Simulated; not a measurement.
# CsFe2As2 at several levels of theory

One geometry, relaxed with PBE, and single points on it; plane waves with PAW potentials, scalar-relativistic unless the row names spin-orbit coupling. Collinear spin, ending at 1.6 μB a primitive cell. Meshes are on the primitive cell of 5 atoms. Gaps are the least over mesh and band path; pressure is positive in compression. Smearing is Gaussian, 0.10 eV.

```yaml
crystal:
  lattice:
    - [-1.88580, 1.88580, 7.75957]
    - [1.88580, -1.88580, 7.75957]
    - [1.88580, 1.88580, -7.75957]
  atoms:
    - { symbol: Cs, position: [0.00000, 0.00000, 0.00000] }
    - { symbol: Fe, position: [0.75000, 0.25000, 0.50000] }
    - { symbol: Fe, position: [0.25000, 0.75000, 0.50000] }
    - { symbol: As, position: [0.66033, 0.66033, 0.00000] }
    - { symbol: As, position: [0.33967, 0.33967, 0.00000] }
```

| level | cutoff (eV) | k mesh | gap (eV) | pressure (GPa) | largest moment (μB) | rough cost with bands (core-min) |
| --- | --- | --- | --- | --- | --- | --- |
| PBE | 420 | 14×14×14 | 0 | 0.0 | 0.94 | 9 |

Task: What does PBEsol give on the same cell?

Result:
```
 level cutoff (eV) k mesh gap (eV) pressure (GPa) largest moment (μB) rough cost with bands (core-min)
PBEsol          420  14×14×14         0            -4.0                 0.90                                10
```

Spin-orbit coupling is left out except in a row that names it, which matters for the bands of heavy elements. Only parallel moments were tried here.

Hardware for the timed runs behind this: 2 threads of Arm Neoverse V2. The hosts were shared, and the program was a development build.
